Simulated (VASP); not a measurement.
# GaN: electron localisation function

GaN, P6_3mc (no. 186), 4 atoms in the cell. LDA, electron localisation function; PAW potentials Ga_d, N (LDA set).

## Input

INCAR:
```
SYSTEM = GaN
PREC = Accurate
ENCUT = 700
EDIFF = 1E-6
ISMEAR = 0
SIGMA = 0.02
LASPH = .True.
LREAL = .False.
ALGO = Normal
NELM = 120
LWAVE = .False.
LCHARG = .False.
NBANDS = 26
GGA = CA
LELF = .True.
NPAR = 1
```

KPOINTS:
```
Automatic mesh
0
Gamma
  14 14 8
  0 0 0
```

POSCAR:
```
GaN
1.0
    3.1800000000      0.0000000000      0.0000000000
   -1.5900000000      2.7539607840      0.0000000000
    0.0000000000      0.0000000000      5.1660000000
Ga N
2 2
Direct
    0.6666666667      0.3333333333      0.5000000000
    0.3333333333      0.6666666667      0.0000000000
    0.6666666667      0.3333333333      0.8750000000
    0.3333333333      0.6666666667      0.3750000000
```

Commands:
```
cat potpaw_LDA.64/Ga_d/POTCAR potpaw_LDA.64/N/POTCAR > POTCAR
mpirun -np 4 vasp_std > vasp.out
```

## Result

- Largest ELF outside the core and semicore shells: 0.855
- Largest ELF farther than 0.7 Å from a nucleus: 0.845

ELF midway between the nearest atoms of each pair of elements:

| Atoms | Distance (Å) | ELF |
|---|---|---|
| Ga-N | 1.937 | 0.545 |

ELF along the shortest bond, outside the cores:

| Distance from the first atom (Å) | ELF |
|---|---|
| 0.58 | 0.185 |
| 0.68 | 0.309 |
| 0.77 | 0.397 |
| 0.87 | 0.464 |
| 0.97 | 0.545 |
| 1.07 | 0.679 |
| 1.16 | 0.803 |
| 1.26 | 0.850 |
| 1.36 | 0.850 |

VASP 6.6.1 took 68 s on 4 cores (Intel Xeon Platinum 8259CL @ 2.50GHz (Skylake/Cascade Lake)), a shared host.
